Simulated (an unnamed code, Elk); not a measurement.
**Ni L3-edge absorption of ZnNi**

```
CELL_PARAMETERS angstrom
2.88913 0.00000 0.00000
0.00000 2.88913 0.00000
0.00000 0.00000 2.88913
ATOMIC_POSITIONS crystal
Zn 0.50000 0.50000 0.50000
Ni 0.00000 0.00000 0.00000
```

Atom numbers follow the list: Zn1, Ni2.

The cell is the one relaxed in the Materials Project (mp-1486), not relaxed further here; entries there can be hypothetical.

Spin polarisation is left out, and whether a magnetic state lies lower isn't shown here.

Computed with DFT, PBE, all-electron APW+lo, Dirac cores, scalar-relativistic bands with second-variational spin-orbit coupling in Elk 11.2.3 with local patches.

Settings: a Γ-centred 11×11×11 k mesh, Fermi–Dirac smearing of 0.272 eV, R·Kmax = 8 on the mean sphere radius, lmax = 10, no spin polarisation; the unnamed code's LAPW agrees with Elk's plain run of this crystal in finding no gap (where the two part, Elk's levels and gaps are left out); second-variational spin–orbit splittings of p shells run somewhat low.

The Ni 2p shell is put among the bands by a local orbital, and Im ε is summed over dipole transitions between independent particles: no core hole and no many-body shifts, Lorentzian width 0.27 eV, then smoothed by a Gaussian of σ = 0.45 eV. The mean is that of the xx, yy and zz components. Energies count from the threshold (the core level to the lowest empty state), 831 eV on the Kohn–Sham scale; measured edges lie higher. Transitions from the deeper spin–orbit partner start 17.3 eV higher and lie outside the range shown. Heights depend on the basis, and the smearing of the occupations adds weight just under the threshold. Peak positions grow less certain, by 1 to 2 eV, past some 12 eV over an onset, and fine ripples come from the finite k mesh.

(1) Where do the distinct peaks (prominence of 5 units or more within the range shown) of the orientation-averaged spectrum lie (height, with the largest as 100)?

(2) Tabulate the spectrum, scaled to 100 at the maximum of the mean.

Results:

(1) 0.4 eV (100), 4.2 eV (65).

(2) 
| E − threshold (eV) | mean |
| --- | --- |
| -1.4 | 21 |
| -0.5 | 59 |
| 0.4 | 100 |
| 1.4 | 75 |
| 2.3 | 51 |
| 3.2 | 46 |
| 4.2 | 65 |
| 5.1 | 53 |
| 6.0 | 45 |
| 7.0 | 39 |
| 7.9 | 39 |
| 8.8 | 33 |
| 9.8 | 31 |
| 10.7 | 28 |
| 11.6 | 25 |
| 12.5 | 27 |
| 13.5 | 27 |
| 14.4 | 30 |
| 15.3 | 29 |

Wall-clock times with 2 atoms in the input: unnamed code, 21 s on one thread of AMD EPYC 7R43 (Zen 3). Time covers all that its run computed. Some hosts were shared with other jobs. The unnamed code was a development build.
